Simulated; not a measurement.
Ti3In under changes of volume

One of the cells (18.251 Å³/atom); the others are scaled copies at fixed shape and fractional positions:

```
CELL_PARAMETERS angstrom
-2.04427 2.04427 4.36737
2.04427 -2.04427 4.36737
2.04427 2.04427 -4.36737
ATOMIC_POSITIONS crystal
In 0.00000 0.00000 0.00000
Ti 0.50000 0.50000 0.00000
Ti 0.25000 0.75000 0.50000
Ti 0.75000 0.25000 0.50000
```

The cell comes from a database or a generator and needn't be the stable form of this composition.

```yaml
Program: an electronic-structure code
Functional: r2SCAN
Potentials_or_basis: built-in PAW
Cutoff: "500 eV (not typed: the program's choice for these potentials)"
k_mesh: 9 × 9 × 9
Occupations: fermi-dirac, width 0.05 eV
Spin: no spin polarisation
```

```tsv
volume (Å³/atom)	energy over the lowest point (meV/atom)	pressure (GPa)
17.156	?	?
17.521	4.36	3.2
17.886	0.00	0.7
18.251	1.15	-1.6
18.616	7.29	-3.7
18.981	17.93	-5.6
19.346	32.63	-7.3
```

Question: What does the run at 17.156 Å³/atom give?

Answer: Energy over the lowest point 14.83 meV/atom; pressure 6.1 GPa.

Worked out: A Birch-Murnaghan fit of order 3 (a polynomial in V^(-2/3)) to the other rows has its minimum at 17.99 Å³/atom with B0 = V·E''(V) = 116 GPa and B' = 4.0 at fixed shape and positions, which overstates the stiffness. It gives 14.84 meV/atom at 17.156 Å³/atom, against the run's 14.83, and -dE/dV = 6.0 GPa, against 6.1.

Energies are extrapolated to zero smearing.

Caveats: the PAW data sets come from PBE, with cores solved anew for the run's functional, which leaves a small shift of forces and pressure.

Time and hardware: 7 timed runs behind this (r2SCAN single point; inputs of 4 atoms) took 14 to 21 s of wall time each (median 19 s), on 2 threads of Arm Neoverse V1. Launch command: `dft run input.yaml --threads 2 --pin off --max-ram 5632MiB --backend cpu --events-out ev --progress --plain --runs-dir out`. The hosts were shared, so the times are rough. The program was a development build.
